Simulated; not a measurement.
ScAs, 2 atoms in the cell. Symmetry: Fm-3m, No. 225, cubic system. The conventional cell has a = 5.464 Å, b = 5.464 Å, c = 5.464 Å, α = 90.00°, β = 90.00°, γ = 90.00°. As (site symmetry m-3m) is surrounded by 6 Sc at 2.73 Å. Sc (site symmetry m-3m) has 6 As at 2.73 Å as nearest neighbours. 

```yaml
Program: an electronic-structure code
Task: elastic constants
Functional: r2SCAN-PBE
Potentials_or_basis: all-electron LAPW, inner shells corrected to Dirac's equation
Cutoff: 230 eV (chosen from the basis error)
Basis_error_allowed: 0.002 eV/atom
k_mesh: 6 × 6 × 6
Occupations: methfessel-paxton, width 0.025 eV
Spin: collinear spin, random start
Starting_moments: "[1.0, 0.0] μB"
Fixed_moment: 1 μB
```

Potentials or basis: all-electron LAPW, inner shells corrected to Dirac's equation.

The run is started by

```bash
$ dft run input.yaml --threads 1 --pin off --max-ram 2560MiB --backend cpu --events-out ev --progress --plain --runs-dir out
```

Hardware: 1 thread of Intel(R) Xeon(R) 6975P-C (Granite Rapids) (shared host).

Task: Estimate the wall time of this run.

Result: It took 83 s on 1 thread of Intel(R) Xeon(R) 6975P-C (Granite Rapids), with other jobs on the host, peak memory 0.57 GiB. Counts: scf iterations 86, plane waves 331, k points 16, bands 22.
